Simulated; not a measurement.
# ¹⁷O NMR of the central transition in Na2CrO4

Cell: a computed structure from the Materials Project (it need not be an observed phase), taken as it stands.

```cif
data_structure
_symmetry_space_group_name_H-M 'P 1'
_symmetry_Int_Tables_number 1
_cell_length_a 5.5638
_cell_length_b 5.7646
_cell_length_c 8.8133
_cell_angle_alpha 83.074
_cell_angle_beta 73.020
_cell_angle_gamma 65.755
_cell_volume 246.50
loop_
_atom_site_label
_atom_site_type_symbol
_atom_site_fract_x
_atom_site_fract_y
_atom_site_fract_z
_atom_site_occupancy
Na1 Na 0.59698 0.72002 0.14525 1
Na2 Na 0.77197 0.24629 0.43725 1
Na3 Na 0.22803 0.75370 0.56275 1
Na4 Na 0.40302 0.27998 0.85475 1
Cr5 Cr 0.29714 0.29603 0.25420 1
Cr6 Cr 0.70286 0.70397 0.74580 1
O7 O 0.54141 0.18360 0.08894 1
O8 O 0.99765 0.46333 0.21538 1
O9 O 0.26943 0.04901 0.36797 1
O10 O 0.38304 0.47618 0.34713 1
O11 O 0.61696 0.52382 0.65287 1
O12 O 0.73057 0.95099 0.63202 1
O13 O 0.00235 0.53667 0.78462 1
O14 O 0.45859 0.81640 0.91105 1
```

Atom numbers follow the list; atoms alike are taken as one site, whose name carries the number of the first.

The numbers come from a DFT calculation (r2SCAN, plane waves and PAW, scalar-relativistic, 500 eV cutoff, Γ-centred 4×4×3 k-points, Fermi–Dirac smearing 0.02 eV).

¹⁷O has I = 5/2 and Q = -25.58 mb (Pyykkö 2018); at 28.2 T its Larmor frequency is ν₀ = 162.8 MHz. Only the quadrupole interaction is simulated: positions count from each site's isotropic chemical shift, and J coupling is left out, as are shift anisotropy and dipolar coupling, which fast spinning averages.

(1) Simulate the second-order pattern (fast magic-angle spinning, Gaussian broadening 0.02 kHz) of site O8 (1 Cr at 1.66 Å; also 2 Na at 2.33–2.50 Å).

Answers

(1) The calculation gives C_Q = -2.05 MHz and η = 0.11, so ν_Q = 0.307 MHz and the centre of gravity lies at -0.955 ppm (-0.155 kHz).

offset (kHz), height and a bar:
```
  -0.4023          0 
  -0.3858          4 #
  -0.3694          7 ##
  -0.3530          7 ##
  -0.3366          7 ##
  -0.3202          8 ##
  -0.3037          8 ##
  -0.2873          8 ##
  -0.2709         11 ###
  -0.2545         37 ###########
  -0.2380         80 ########################
  -0.2216         78 #######################
  -0.2052         59 ##################
  -0.1888         53 ################
  -0.1724         50 ###############
  -0.1559         50 ###############
  -0.1395         51 ###############
  -0.1231         54 ################
  -0.1067         59 ##################
  -0.0902         73 ######################
  -0.0738        100 ##############################
  -0.0574         89 ###########################
  -0.0410         32 #########
  -0.0246          2
```

At O8 V_zz points along its bond to Cr (within 4°).

The largest force is 1.2 eV/Å, so the atoms aren't at the calculated equilibrium and relaxing them would move these values.

Run time: the run behind this (14 atoms in its input) took 71 s on one thread of Arm Neoverse V2. Command: `dft run input.yaml --threads 1 --pin off --max-ram 2560MiB --backend cpu --events-out ev --progress --plain --runs-dir out`. The host was shared with other jobs. The program was a development build.
